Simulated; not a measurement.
## Two runs on HfTc

The cell is COD entry 1523439, as deposited and not checked against the literature; nothing was relaxed.

First run: DFT, LDA, all-electron LAPW, scalar-relativistic.

Command: `dft run input.yaml --threads 1 --pin off --max-ram 2048MiB --backend cpu --events-out ev --progress --plain --runs-dir out` The run took 56 s on 1 thread of Arm Neoverse V1, with other jobs on the host, peak memory 0.55 GiB.

```yaml
crystal:
  lattice:
    - [3.27, 0.0, 0.0]
    - [0.0, 3.27, 0.0]
    - [0.0, 0.0, 3.27]
  atoms:
    - { symbol: Hf, position: [0.0, 0.0, 0.0] }
    - { symbol: Tc, position: [0.5, 0.5, 0.5] }
kpoints:
  mp_grid: { grid: [13, 13, 13] }
  band_path:
    path:
      - [0.0, 0.0, 0.0]
      - [0.0, 0.5, 0.0]
      - [0.5, 0.5, 0.0]
      - [0.0, 0.0, 0.0]
      - [0.5, 0.5, 0.5]
      - [0.0, 0.5, 0.0]
      - [0.5, 0.5, 0.5]
      - [0.5, 0.5, 0.0]
    npoints: 5
scf:
  occupations: { method: fermi_dirac, width: 0.05 }
hamiltonian:
  xc: lda
  pseudopotentials: { kind: all_electron, lapw: { basis_error: 0.0005 } }
output:
  forces: true
  stress: true
  eigenvalues: true
```

Result: converged; pressure -12.19 GPa; 10 SCF iterations.

Spin polarisation is left out, and whether a magnetic state lies lower isn't shown here.

Spin–orbit coupling is left out, though it moves levels of the heavy atoms by tenths of an eV or more.

The input is then changed:

```diff
@@ -22,6 +22,7 @@
 scf:
   occupations: { method: fermi_dirac, width: 0.05 }
+  n_extra_bands: 2
 hamiltonian:
-  xc: lda
+  xc: pbe
   pseudopotentials: { kind: all_electron, lapw: { basis_error: 0.0005 } }
 output:
```

Question: Predict the outcome of the changed run.

Answer: It converged; pressure -0.50 GPa; 10 SCF iterations.
